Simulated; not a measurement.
Crystal: Ta2O5.

```
CELL_PARAMETERS angstrom
3.67700 0.00000 0.00000
0.00000 3.89700 0.00000
0.00000 0.00000 6.21700
ATOMIC_POSITIONS crystal
Ta 0.00000 0.00000 0.00000
Ta 0.50000 0.00000 0.50000
O 0.00000 0.50000 0.00000
O 0.50000 0.00000 0.00000
O 0.50000 0.50000 0.50000
O 0.00000 0.00000 0.68100
O 0.00000 0.00000 0.31900
```

* Program: an electronic-structure code
* Task: relaxation of cell and atoms
* Functional: PBEsol
* Potentials or basis: built-in PAW
* Cutoff: 420 eV (not typed: the program's choice for these potentials)
* k mesh: 7 × 7 × 5
* Occupations: fermi-dirac, width 0.05 eV
* Spin: no spin polarisation

At the start: volume 12.73 Å³/atom.

Q: How do energy, volume and symmetry change on relaxing?

A: It ends after 8 steps and the volume is 13.01 Å³/atom (+2.3 %); space group Pmmm (No. 47, to 0.05 Å).

Step by step:
| step | energy change (eV) | largest force (eV/Å) | volume (Å³) |
| --- | --- | --- | --- |
| 1 | 0.0000 | 0.8287 | 89.09 |
| 2 | -0.1117 | 0.4314 | 90.86 |
| 3 | -0.1193 | 0.0377 | 90.85 |
| 4 | -0.1194 | 0.0069 | 90.96 |
| 5 | -0.1194 | 0.0004 | 90.97 |
| 6 | -0.1318 | 0.0005 | 90.97 |
| 7 | -0.1315 | 0.0013 | 91.10 |
| 8 | -0.1321 | 0.0012 | 91.10 |

Final structure:
```cif
data_structure
_symmetry_space_group_name_H-M 'P 1'
_symmetry_Int_Tables_number 1
_cell_length_a 3.6701
_cell_length_b 3.8590
_cell_length_c 6.4323
_cell_angle_alpha 90.000
_cell_angle_beta 90.000
_cell_angle_gamma 90.000
_cell_volume 91.10
loop_
_atom_site_label
_atom_site_type_symbol
_atom_site_fract_x
_atom_site_fract_y
_atom_site_fract_z
_atom_site_occupancy
Ta1 Ta 0.00000 0.00000 0.00000 1
Ta2 Ta 0.50000 0.00000 0.50000 1
O1 O 0.00000 0.50000 0.00000 1
O2 O 0.50000 0.00000 0.00000 1
O3 O 0.50000 0.50000 0.50000 1
O4 O 0.00000 0.00000 0.67926 1
O5 O 0.00000 0.00000 0.32074 1
```

Caveat: the plane-wave basis is chosen anew once the cell has moved, so the energies of steps on either side of that aren't comparable; the pressure holds a Pulay correction of +0.7 GPa for the finite cutoff; the PAW data sets come from PBE, with cores solved anew for the run's functional, which leaves a small shift of forces and pressure.

Time and hardware: the PBEsol cell relaxation behind this (7 atoms in its input) took 21 s of wall time on 4 threads of Arm Neoverse V2, with a peak memory of 0.46 GiB. Command: `dft run input.yaml --threads 4 --pin off --max-ram 11264MiB --backend cpu --events-out ev --progress --plain --runs-dir out`. The host was shared with other jobs. The program was a development build.
